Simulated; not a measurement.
## Cost of a DFT run on ScSi17N24

```yaml
crystal:
  lattice:
    - [7.595, 0.0, 0.0]
    - [-3.7975, 6.5774629417, 0.0]
    - [0.0, 0.0, 8.7069]
  atoms:
    - { symbol: Sc, position: [0.7687, 0.1744, 0.0833333333], spin: 1.0 }
    - { symbol: Si, position: [0.7687, 0.1744, 0.4166666667] }
    - { symbol: Si, position: [0.7687, 0.1744, 0.75] }
    - { symbol: Si, position: [0.5943, 0.7687, 0.25] }
    - { symbol: Si, position: [0.5943, 0.7687, 0.5833333333] }
    - { symbol: Si, position: [0.5943, 0.7687, 0.9166666667] }
    - { symbol: Si, position: [0.8256, 0.5943, 0.0833333333] }
    - { symbol: Si, position: [0.8256, 0.5943, 0.4166666667] }
    - { symbol: Si, position: [0.8256, 0.5943, 0.75] }
    - { symbol: Si, position: [0.2313, 0.8256, 0.25] }
    - { symbol: Si, position: [0.2313, 0.8256, 0.5833333333] }
    - { symbol: Si, position: [0.2313, 0.8256, 0.9166666667] }
    - { symbol: Si, position: [0.4057, 0.2313, 0.0833333333] }
    - { symbol: Si, position: [0.4057, 0.2313, 0.4166666667] }
    - { symbol: Si, position: [0.4057, 0.2313, 0.75] }
    - { symbol: Si, position: [0.1744, 0.4057, 0.25] }
    - { symbol: Si, position: [0.1744, 0.4057, 0.5833333333] }
    - { symbol: Si, position: [0.1744, 0.4057, 0.9166666667] }
    - { symbol: "N", position: [0.0297, 0.3295, 0.0883333333] }
    - { symbol: "N", position: [0.0297, 0.3295, 0.4216666667] }
    - { symbol: "N", position: [0.0297, 0.3295, 0.755] }
    - { symbol: "N", position: [0.7002, 0.0297, 0.255] }
    - { symbol: "N", position: [0.7002, 0.0297, 0.5883333333] }
    - { symbol: "N", position: [0.7002, 0.0297, 0.9216666667] }
    - { symbol: "N", position: [0.6705, 0.7002, 0.0883333333] }
    - { symbol: "N", position: [0.6705, 0.7002, 0.4216666667] }
    - { symbol: "N", position: [0.6705, 0.7002, 0.755] }
    - { symbol: "N", position: [0.9703, 0.6705, 0.255] }
    - { symbol: "N", position: [0.9703, 0.6705, 0.5883333333] }
    - { symbol: "N", position: [0.9703, 0.6705, 0.9216666667] }
    - { symbol: "N", position: [0.2998, 0.9703, 0.0883333333] }
    - { symbol: "N", position: [0.2998, 0.9703, 0.4216666667] }
    - { symbol: "N", position: [0.2998, 0.9703, 0.755] }
    - { symbol: "N", position: [0.3295, 0.2998, 0.255] }
    - { symbol: "N", position: [0.3295, 0.2998, 0.5883333333] }
    - { symbol: "N", position: [0.3295, 0.2998, 0.9216666667] }
    - { symbol: "N", position: [0.3333333333, 0.6666666667, 0.0781333333] }
    - { symbol: "N", position: [0.3333333333, 0.6666666667, 0.4114666667] }
    - { symbol: "N", position: [0.3333333333, 0.6666666667, 0.7448] }
    - { symbol: "N", position: [0.6666666667, 0.3333333333, 0.2448] }
    - { symbol: "N", position: [0.6666666667, 0.3333333333, 0.5781333333] }
    - { symbol: "N", position: [0.6666666667, 0.3333333333, 0.9114666667] }
magnetization:
  spin_polarized: true
kpoints:
  mp_grid: { grid: [3, 3, 2] }
scf:
  occupations: { method: fermi_dirac, width: 0.01 }
hamiltonian:
  xc: pbe
  pseudopotentials: { kind: paw }
output:
  forces: true
  stress: true
  populations: true
  efg:
    quadrupole_moments_barn: { Sc: -0.22, "N": 0.02044 }
    contact_densities: true
relax:
  f_tol: 0.03
  max_steps: 40
```

```sh
dft run input.yaml --threads 4 --pin off --max-ram 8192MiB --backend cpu --events-out ev --progress --plain --runs-dir out
```

It runs on 4 threads of Intel Xeon 6975P-C (Granite Rapids) (x86_64; 16 cores open to the job, memory cap 8.0 GiB, no GPU), a shared host with a load of 0.5 a core.

(1) Estimate the wall time and the peak memory.

## Answers

(1) About 7.6 min of wall time (29 min of CPU time) and 2.3 GiB. The run holds 199 valence electrons in 142 bands, about 8501 plane waves a k-point and 10 irreducible k-points, and took 186 SCF iterations, over 13 ionic steps. Times on a shared host vary by tens of per cent.
